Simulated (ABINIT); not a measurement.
# TiCo3 (Pm-3m) in ABINIT: further runs

Runs on TiCo3. Level: PBE. Tasks: single point.

Program: ABINIT 10.8.3 (patched build). These are calculated values, not measurements. Logs are shortened: lines on timing, memory, paths and dates and some standing lists are left out, and cuts for length are marked. The log counts tension as positive stress, the text compression.

## (1) Starting point

The structure is cubic, space group Pm-3m (No. 221). Conventional cell: a = 3.571 Å, b = 3.571 Å, c = 3.571 Å, α = 90.00°, β = 90.00°, γ = 90.00°. Co (site symmetry 4/mmm) has 8 Co at 2.53 Å and 4 Ti at 2.53 Å as nearest neighbours. Ti (site symmetry m-3m) has 12 Co at 2.53 Å as nearest neighbours.

## (2) Single point, PBE, collinear spin, ferromagnetic start

The input, run.abi:

```
# Pseudopotentials
pp_dirpath "./"
pseudos "Co_ONCV_PBE-1.2.upf, Ti_ONCV_PBE-1.2.upf"

# Structure
acell 3*1.0 Angstrom
rprim
     3.5710000000     0.0000000000     0.0000000000
     0.0000000000     3.5710000000     0.0000000000
     0.0000000000     0.0000000000     3.5710000000
ntypat 2
znucl 27 22
natom 4
typat 1 1 1 2
xred
     0.5000000000     0.5000000000     0.0000000000
     0.5000000000     0.0000000000     0.5000000000
     0.0000000000     0.5000000000     0.5000000000
     0.0000000000     0.0000000000     0.0000000000

# Plane-wave basis
ecut 30.0

# k points
kptopt 1
ngkpt 5 5 5
nshiftk 1
shiftk 0.0 0.0 0.0

# Exchange and correlation
ixc 11

# Bands and occupations
nband 40
occopt 3
tsmear 0.05 eV

# Spin
nsppol 2
spinat
     0.0000000000     0.0000000000     2.0000000000
     0.0000000000     0.0000000000     2.0000000000
     0.0000000000     0.0000000000     2.0000000000
     0.0000000000     0.0000000000     1.0000000000

# SCF cycle
nstep 100
tolvrs 1.0e-10

# Output
iomode 3
prtwf 0
prtden 0
prteig 0
prtebands 0
prtvol 2
```

Potentials or basis: SG15 NC PBE v1.2.

Command:

```
> abinit run.abi > log 2>&1
```

run.abo:

```text
.Version 10.8.3 of ABINIT
 Symmetries : space group Pm -3 m (#221); Bravais cP (primitive cubic)
================================================================================
 Values of the parameters that define the memory need of the present run
     intxc =       0    ionmov =       0      iscf =       7    lmnmax =       6
     lnmax =       6     mgfft =      36  mpssoang =       3    mqgrid =    3001
     natom =       4  nloc_mem =       1    nspden =       2   nspinor =       1
    nsppol =       2      nsym =      48    n1xccc =       0    ntypat =       2
    occopt =       3   xclevel =       2
       mpw =        2426          nfft =       46656          nkpt =          10
================================================================================
================================================================================

--------------------------------------------------------------------------------
------------- Echo of variables that govern the present computation ------------
--------------------------------------------------------------------------------
 -outvars: echo values of preprocessed input variables --------
            acell      1.8897261259E+00  1.8897261259E+00  1.8897261259E+00 Bohr
              amu      5.89332000E+01  4.78800000E+01
             ecut      3.00000000E+01 Hartree
              ixc          11
         kptrlatt        5    0    0      0    5    0      0    0    5
          kptrlen      3.37410600E+01
            natom           4
            nband          40
            ngfft          36      36      36
             nkpt          10
           nspden           2
           nsppol           2
            nstep         100
             nsym          48
           ntypat           2
           occopt           3
           prtden           0
        prtebands           0
           prteig           0
           prtvol           2
            prtwf           0
            rprim      3.5710000000E+00  0.0000000000E+00  0.0000000000E+00
                       0.0000000000E+00  3.5710000000E+00  0.0000000000E+00
                       0.0000000000E+00  0.0000000000E+00  3.5710000000E+00
          spgroup         221
           spinat      0.0000000000E+00  0.0000000000E+00  2.0000000000E+00
                       0.0000000000E+00  0.0000000000E+00  2.0000000000E+00
                       0.0000000000E+00  0.0000000000E+00  2.0000000000E+00
                       0.0000000000E+00  0.0000000000E+00  1.0000000000E+00
           tolvrs      1.00000000E-10
           tsmear      1.83746611E-03 Hartree
            typat      1  1  1  2
           xangst      1.7855000000E+00  1.7855000000E+00  0.0000000000E+00
                       1.7855000000E+00  0.0000000000E+00  1.7855000000E+00
                       0.0000000000E+00  1.7855000000E+00  1.7855000000E+00
                       0.0000000000E+00  0.0000000000E+00  0.0000000000E+00
            xcart      3.3741059978E+00  3.3741059978E+00  0.0000000000E+00
                       3.3741059978E+00  0.0000000000E+00  3.3741059978E+00
                       0.0000000000E+00  3.3741059978E+00  3.3741059978E+00
                       0.0000000000E+00  0.0000000000E+00  0.0000000000E+00
             xred      5.0000000000E-01  5.0000000000E-01  0.0000000000E+00
                       5.0000000000E-01  0.0000000000E+00  5.0000000000E-01
                       0.0000000000E+00  5.0000000000E-01  5.0000000000E-01
                       0.0000000000E+00  0.0000000000E+00  0.0000000000E+00
            znucl       27.00000   22.00000

================================================================================

 chkinp: Checking input parameters for consistency.

================================================================================
== DATASET  1 ==================================================================

--- !DatasetInfo
iteration_state: {dtset: 1, }
dimensions: {natom: 4, nkpt: 10, mband: 40, nsppol: 2, nspinor: 1, nspden: 2, mpw: 2426, }
cutoff_energies: {ecut:  30.0, pawecutdg:  -1.0, }
electrons: {nelect:   6.30000000E+01, charge:   0.00000000E+00, occopt:   3.00000000E+00, tsmear:   1.83746611E-03, }
meta: {optdriver: 0, ionmov: 0, optcell: 0, iscf: 7, paral_kgb: 0, }
...

 Exchange-correlation functional for the present dataset will be:
  GGA: Perdew-Burke-Ernzerhof functional - ixc=11
  J.P.Perdew, K.Burke, M.Ernzerhof, PRL 77, 3865 (1996)

 Real(R)+Recip(G) space primitive vectors, cartesian coordinates (Bohr,Bohr^-1):
 R(1)=  6.7482120  0.0000000  0.0000000  G(1)=  0.1481874  0.0000000  0.0000000
 R(2)=  0.0000000  6.7482120  0.0000000  G(2)=  0.0000000  0.1481874  0.0000000
 R(3)=  0.0000000  0.0000000  6.7482120  G(3)=  0.0000000  0.0000000  0.1481874
 Unit cell volume ucvol=  3.0730254E+02 bohr^3
 Angles (23,13,12)=  9.00000000E+01  9.00000000E+01  9.00000000E+01 degrees

[... 266 lines left out ...]
   0.00000    0.00000    0.00000    0.00000    0.00000    0.00000    0.00000    0.00000
 kpt#   2, nband= 40, wtk=  0.04800, kpt=  0.2000  0.0000  0.0000 (reduced coord)
  -3.21667   -3.21529   -3.21515   -1.87503   -1.87503   -1.87483   -1.86850   -1.86850
  -1.86841   -1.86816   -1.86764   -1.86764   -1.78452   -0.91268   -0.91186   -0.91186
   0.00523    0.11808    0.12358    0.12919    0.14742    0.14923    0.14923    0.21326
   0.22498    0.22498    0.24534    0.25347    0.25866    0.25866    0.26364    0.28327
[... 88 lines left out ...]
   1.00000    1.00000    1.00000    1.00000    1.00000    1.00000    1.00000    1.00000
   1.00000    1.00000    1.00000    1.00000    1.00000    1.00000    1.00000    1.00000
   0.99998    0.00000    0.00000    0.00000    0.00000    0.00000    0.00000    0.00000
 kpt#  10, nband= 40, wtk=  0.06400, kpt=  0.4000  0.4000  0.4000 (reduced coord)
  -3.21580   -3.21564   -3.21564   -1.87864   -1.87183   -1.87170   -1.87170   -1.87075
  -1.87075   -1.86630   -1.86630   -1.86624   -1.78431   -0.91339   -0.91323   -0.91323
   0.11183    0.12258    0.12258    0.14588    0.19562    0.19562    0.20312    0.20503
   0.21678    0.21678    0.23351    0.23351    0.24001    0.24670    0.24670    0.27462
   0.28896    0.32418    0.32418    0.35056    0.35056    0.39303    0.41745    0.41745
      occupation numbers for kpt#  10
   1.00000    1.00000    1.00000    1.00000    1.00000    1.00000    1.00000    1.00000
   1.00000    1.00000    1.00000    1.00000    1.00000    1.00000    1.00000    1.00000
   1.00000    1.00000    1.00000    1.00000    1.00000    1.00000    1.00000    1.00000
   1.00000    1.00000    1.00000    1.00000    1.00000    1.00000    1.00000    0.99755
   0.14296    0.00000    0.00000    0.00000    0.00000    0.00000    0.00000    0.00000
 Eigenvalues (hartree) for nkpt=  10  k points, SPIN DOWN:
 kpt#   1, nband= 40, wtk=  0.00800, kpt=  0.0000  0.0000  0.0000 (reduced coord)
  -3.18439   -3.18270   -3.18270   -1.83235   -1.83235   -1.83235   -1.82853   -1.82853
  -1.82853   -1.82496   -1.82496   -1.82496   -1.79868   -0.92832   -0.92832   -0.92832
  -0.01882    0.12836    0.12836    0.15130    0.16376    0.16376    0.16376    0.24954
   0.24954    0.24954    0.30028    0.30028    0.32315    0.32872    0.32872    0.32872
   0.38157    0.38157    0.39853    0.39853    0.39853    0.40725    0.40725    0.40725
      occupation numbers for kpt#   1
   1.00000    1.00000    1.00000    1.00000    1.00000    1.00000    1.00000    1.00000
   1.00000    1.00000    1.00000    1.00000    1.00000    1.00000    1.00000    1.00000
   1.00000    1.00000    1.00000    1.00000    1.00000    1.00000    1.00000    1.00000
   1.00000    1.00000    0.00035    0.00035    0.00000    0.00000    0.00000    0.00000
   0.00000    0.00000    0.00000    0.00000    0.00000    0.00000    0.00000    0.00000
 kpt#   2, nband= 40, wtk=  0.04800, kpt=  0.2000  0.0000  0.0000 (reduced coord)
  -3.18424   -3.18284   -3.18270   -1.83200   -1.83197   -1.83197   -1.82865   -1.82865
  -1.82856   -1.82579   -1.82522   -1.82522   -1.79820   -0.92919   -0.92837   -0.92837
   0.00081    0.13385    0.14044    0.15885    0.17117    0.17219    0.17219    0.24063
   0.25514    0.25514    0.29193    0.29337    0.29337    0.30159    0.31478    0.32874
[... 88 lines left out ...]
   1.00000    1.00000    1.00000    1.00000    1.00000    1.00000    1.00000    1.00000
   1.00000    1.00000    1.00000    1.00000    1.00000    0.99999    0.99616    0.99572
   0.00000    0.00000    0.00000    0.00000    0.00000    0.00000    0.00000    0.00000
 kpt#  10, nband= 40, wtk=  0.06400, kpt=  0.4000  0.4000  0.4000 (reduced coord)
  -3.18336   -3.18320   -3.18320   -1.83327   -1.83221   -1.83197   -1.83197   -1.82646
  -1.82646   -1.82632   -1.82489   -1.82489   -1.79808   -0.92989   -0.92973   -0.92973
   0.12173    0.13567    0.13567    0.16162    0.23586    0.23586    0.23758    0.24841
   0.25266    0.25344    0.25344    0.25857    0.25857    0.26914    0.26914    0.28215
   0.32251    0.34154    0.34154    0.36786    0.36786    0.40211    0.41121    0.41121
      occupation numbers for kpt#  10
   1.00000    1.00000    1.00000    1.00000    1.00000    1.00000    1.00000    1.00000
   1.00000    1.00000    1.00000    1.00000    1.00000    1.00000    1.00000    1.00000
   1.00000    1.00000    1.00000    1.00000    1.00000    1.00000    1.00000    1.00000
   1.00000    1.00000    1.00000    1.00000    1.00000    0.99988    0.99988    0.87150
   0.00000    0.00000    0.00000    0.00000    0.00000    0.00000    0.00000    0.00000
 Total charge density [el/Bohr^3]
)     Maximum=    2.7280E+00  at reduced coord.    0.5000    0.5000    0.9167
)Next maximum=    2.7280E+00  at reduced coord.    0.5000    0.9167    0.5000
)     Minimum=    2.6230E-02  at reduced coord.    0.5000    0.5000    0.5000
)Next minimum=    2.6440E-02  at reduced coord.    0.5000    0.5000    0.4722
   Integrated=    6.3000E+01
 Spin up density      [el/Bohr^3]
)     Maximum=    1.4310E+00  at reduced coord.    0.5000    0.5000    0.9167
)Next maximum=    1.4310E+00  at reduced coord.    0.5000    0.9167    0.5000
)     Minimum=    1.2316E-02  at reduced coord.    0.5000    0.5000    0.5000
)Next minimum=    1.2428E-02  at reduced coord.    0.5000    0.5000    0.4722
   Integrated=    3.2708E+01
 Spin down density    [el/Bohr^3]
)     Maximum=    1.3356E+00  at reduced coord.    0.0000    0.5556    0.5556
)Next maximum=    1.3356E+00  at reduced coord.    0.0000    0.4444    0.5556
)     Minimum=    1.3914E-02  at reduced coord.    0.5000    0.5000    0.5000
)Next minimum=    1.4012E-02  at reduced coord.    0.5000    0.5000    0.4722
   Integrated=    3.0292E+01
 Magnetization (spin up - spin down) [el/Bohr^3]
)     Maximum=    1.9506E-01  at reduced coord.    0.5000    0.5000    0.8889
)Next maximum=    1.9506E-01  at reduced coord.    0.5000    0.8889    0.5000
)     Minimum=   -3.4993E-02  at reduced coord.    0.0833    0.0833    0.0556
)Next minimum=   -3.4993E-02  at reduced coord.    0.9167    0.0833    0.0556
   Integrated=    2.4154E+00
 Relative magnetization (=zeta, between -1 and 1)
)     Maximum=    1.3432E-01  at reduced coord.    0.0000    0.5000    0.6944
)Next maximum=    1.3432E-01  at reduced coord.    0.5000    0.0000    0.6944
)     Minimum=   -1.1042E-01  at reduced coord.    0.1944    0.1944    0.1667
)Next minimum=   -1.1042E-01  at reduced coord.    0.8056    0.1944    0.1667

--- !EnergyTerms
iteration_state     : {dtset: 1, }
comment             : Components of total free energy in Hartree
kinetic             :  1.95688467321623E+02
hartree             :  1.10987374670416E+02
xc                  : -4.86096686902764E+01
Ewald energy        : -3.40209113543389E+02
psp_core            :  2.74755310938214E+01
local_psp           : -2.66616267652597E+02
non_local_psp       : -1.42965820575343E+02
internal            : -4.64249497375745E+02
'-kT*entropy'       : -1.32336968830660E-03
total_energy        : -4.64250820745433E+02
total_energy_eV     : -1.26329083983177E+04
band_energy         : -5.53159232623821E+01
...

 Cartesian components of stress tensor (hartree/bohr^3)
  sigma(1 1)= -2.12616854E-04  sigma(3 2)=  0.00000000E+00
  sigma(2 2)= -2.12616854E-04  sigma(3 1)=  0.00000000E+00
  sigma(3 3)= -2.12616854E-04  sigma(2 1)=  0.00000000E+00

-Cartesian components of stress tensor (GPa)         [Pressure=  6.2554E+00 GPa]
- sigma(1 1)= -6.25540380E+00  sigma(3 2)=  0.00000000E+00
- sigma(2 2)= -6.25540380E+00  sigma(3 1)=  0.00000000E+00
- sigma(3 3)= -6.25540380E+00  sigma(2 1)=  0.00000000E+00

== END DATASET(S) ==============================================================
================================================================================

 -outvars: echo values of variables after computation  --------
            acell      1.8897261259E+00  1.8897261259E+00  1.8897261259E+00 Bohr
           etotal     -4.6425082075E+02
            fcart     -0.0000000000E+00 -0.0000000000E+00 -0.0000000000E+00
                      -0.0000000000E+00 -0.0000000000E+00 -0.0000000000E+00
                      -0.0000000000E+00 -0.0000000000E+00 -0.0000000000E+00
                      -0.0000000000E+00 -0.0000000000E+00 -0.0000000000E+00
            rprim      3.5710000000E+00  0.0000000000E+00  0.0000000000E+00
                       0.0000000000E+00  3.5710000000E+00  0.0000000000E+00
                       0.0000000000E+00  0.0000000000E+00  3.5710000000E+00
           strten     -2.1261685354E-04 -2.1261685354E-04 -2.1261685354E-04
                       0.0000000000E+00  0.0000000000E+00  0.0000000000E+00
           xangst      1.7855000000E+00  1.7855000000E+00  0.0000000000E+00
                       1.7855000000E+00  0.0000000000E+00  1.7855000000E+00
                       0.0000000000E+00  1.7855000000E+00  1.7855000000E+00
                       0.0000000000E+00  0.0000000000E+00  0.0000000000E+00
             xred      5.0000000000E-01  5.0000000000E-01  0.0000000000E+00
                       5.0000000000E-01  0.0000000000E+00  5.0000000000E-01
                       0.0000000000E+00  5.0000000000E-01  5.0000000000E-01
                       0.0000000000E+00  0.0000000000E+00  0.0000000000E+00
 Calculation completed.
```

Wall time 1.8 min (1 thread of Arm Neoverse V1, shared host); peak memory 0.1 GiB.

What came out:

| Property | Result |
| --- | --- |
| Free energy | -12632.9084 eV |
| Pressure | 6.3 GPa |
| Band gap on the k mesh | none (metal or under the smearing width) |
| Net moment | 2.42 μB per cell |
| Site moments | Co +1.06; Ti -0.40 μB |
| Valence electrons inside the program's atomic spheres | Co 15.29; Ti 9.57 |

Levels at points of the mesh, in eV from the Fermi level:
Spin up:
| k point | band 29 | band 30 | band 31 | band 32 | band 33 | band 34 | band 35 | band 36 |
| --- | --- | --- | --- | --- | --- | --- | --- | --- |
| (0.00, 0.00, 0.00) | -0.41 | -0.07 | -0.07 | -0.07 | 2.23 | 2.23 | 3.20 | 3.20 |
Spin down:
```csv
k point,band 28,band 29,band 30,band 31,band 32,band 33
"(0.00, 0.00, 0.00)",0.40,1.02,1.17,1.17,1.17,2.61
```

Caveat: small starting moments can end in a higher magnetic state in this program.

## (3) Single point, PBE, collinear spin, ferromagnetic start

Changes to run.abi since step 2:

```diff
@@ -2,3 +2,3 @@
 pp_dirpath "./"
-pseudos "Co_ONCV_PBE-1.2.upf, Ti_ONCV_PBE-1.2.upf"
+pseudos "27_Co_17_1.6_2.2_pbe_n_v1.0.psp8, 22_Ti_12_2.0_2.8_pbe_n_v1.0.psp8"
```

Potentials or basis: SPMS NC PBE v1.0.

Command:

```
> abinit run.abi > log 2>&1
```

It took 1.8 min on 1 thread of Arm Neoverse V1, shared host; peak memory 0.1 GiB.

Results (log left out):

| Item | Value |
| --- | --- |
| Free energy | -13159.8236 eV |
| Pressure | 5.1 GPa |
| Band gap on the k mesh | none (metal or under the smearing width) |
| Net moment | 2.34 μB per cell |
| Site moments | Co +1.01; Ti -0.37 μB |
| Valence electrons inside the program's atomic spheres | Co 15.30; Ti 9.56 |

Levels at points of the mesh, in eV from the Fermi level:
Spin up:
```csv
k point,band 30,band 31,band 32,band 33,band 34,band 35
"(0.00, 0.00, 0.00)",0.00,0.00,0.00,2.26,2.26,3.21
```
Spin down:
```csv
k point,band 26,band 27,band 28,band 29,band 30,band 31,band 32,band 33,band 34,band 35
"(0.00, 0.00, 0.00)",-0.99,0.37,0.37,0.99,1.15,1.15,1.15,2.61,2.61,3.10
```

Caveat: small starting moments can end in a higher magnetic state in this program.

## (4) Single point, PBE, collinear spin, ferromagnetic start

The input, run.abi:

```
# Pseudopotentials
pp_dirpath "./"
pseudos "Co.GGA_PBE-JTH.xml, Ti.GGA_PBE-JTH.xml"

# Structure
acell 3*1.0
rprim
     6.7482119910     0.0000000000     0.0000000000
     0.0000000000     6.7482119910     0.0000000000
     0.0000000000     0.0000000000     6.7482119910
ntypat 2
znucl 27 22
natom 4
typat 1 1 1 2
xred
     0.5000000000     0.5000000000     0.0000000000
     0.5000000000     0.0000000000     0.5000000000
     0.0000000000     0.5000000000     0.5000000000
     0.0000000000     0.0000000000     0.0000000000

# Plane-wave basis
ecut 707.496042 eV
pawecutdg 48.0
pawxcdev 0

# k points
kptopt 1
ngkpt 8 8 8
nshiftk 1
shiftk 0.0 0.0 0.0

# Exchange and correlation
ixc 11

# Bands and occupations
nband 40
occopt 3
tsmear 0.05 eV

# Spin
nsppol 2
spinat
     0.0000000000     0.0000000000     5.0000000000
     0.0000000000     0.0000000000     5.0000000000
     0.0000000000     0.0000000000     5.0000000000
     0.0000000000     0.0000000000     2.5000000000

# SCF cycle
nstep 100
tolvrs 1.0e-9

# Output
iomode 3
prtwf 0
prtden 0
prteig 0
prtebands 0
```

Potentials or basis: JTH PAW PBE v2.0.

Command:

```
> abinit run.abi > log 2>&1
```

Wall time 5.2 min (1 thread of Intel Xeon 6975P-C (Granite Rapids), shared host); peak memory 0.25 GiB.

The run converged. Its results:

- Free energy: -13548.8769 eV
- Pressure: 5.9 GPa
- Band gap on the k mesh: none (metal or under the smearing width)
- Net moment: 2.55 μB per cell
- Site moments: Co +1.05; Ti -0.38 μB
- Valence electrons inside the program's atomic spheres: Co 15.61; Ti 10.37

Levels at points of the mesh, in eV from the Fermi level:
Spin up:
```
           k point  band 31  band 32  band 33  band 34  band 35  band 36
(0.00, 0.00, 0.00)     0.03     0.03     2.26     2.26     3.17     3.17
(0.50, 0.00, 0.00)    -1.13    -0.70     0.03     1.10     1.10     1.66
(0.50, 0.50, 0.00)    -1.42    -0.99    -0.90     1.62     1.62     1.63
(0.50, 0.50, 0.50)    -0.22    -0.22     0.71     0.71     0.71     1.83
```
Spin down:
| k point | band 26 | band 27 | band 28 | band 29 | band 30 | band 31 | band 32 | band 33 | band 34 | band 35 |
| --- | --- | --- | --- | --- | --- | --- | --- | --- | --- | --- |
| (0.00, 0.00, 0.00) | -0.97 | 0.42 | 0.42 | 1.04 | 1.18 | 1.18 | 1.18 | 2.68 | 2.68 | 3.13 |
| (0.50, 0.00, 0.00) | -1.85 | -0.64 | -0.34 | -0.24 | -0.24 | -0.01 | 0.61 | 1.15 | 1.15 | 1.19 |
| (0.50, 0.50, 0.00) | -1.65 | -1.41 | -1.30 | -0.37 | -0.34 | -0.34 | -0.12 | 0.10 | 1.65 | 1.65 |
| (0.50, 0.50, 0.50) | -0.89 | -0.80 | -0.80 | -0.23 | 0.57 | 0.57 | 0.57 | 1.01 | 1.01 | 1.01 |

Caveat: the moment fell far below its start of 5 μB, so a state of higher moment may lie lower in energy.

## (5) Overview

```csv
potentials or basis,k mesh,cutoff (eV),fine-grid cutoff,gap on the mesh (eV),pressure (GPa),moment (μB)
SG15 NC PBE v1.2,5 × 5 × 5,816,-,none,6.3,2.42
SPMS NC PBE v1.0,5 × 5 × 5,816,-,none,5.1,2.34
JTH PAW PBE v2.0,8 × 8 × 8,707,1306.15 eV,none,5.9,2.55
```

Alike in all rows: task single point; level PBE; spin collinear, ferromagnetic start; cell as given; smearing fermi-dirac 0.05 eV.

Caveats: small starting moments can end in a higher magnetic state in this program (some runs); the moment fell far below its start of 5 μB, so a state of higher moment may lie lower in energy (some runs).

Absolute energies hang on the potentials; compare differences alone.
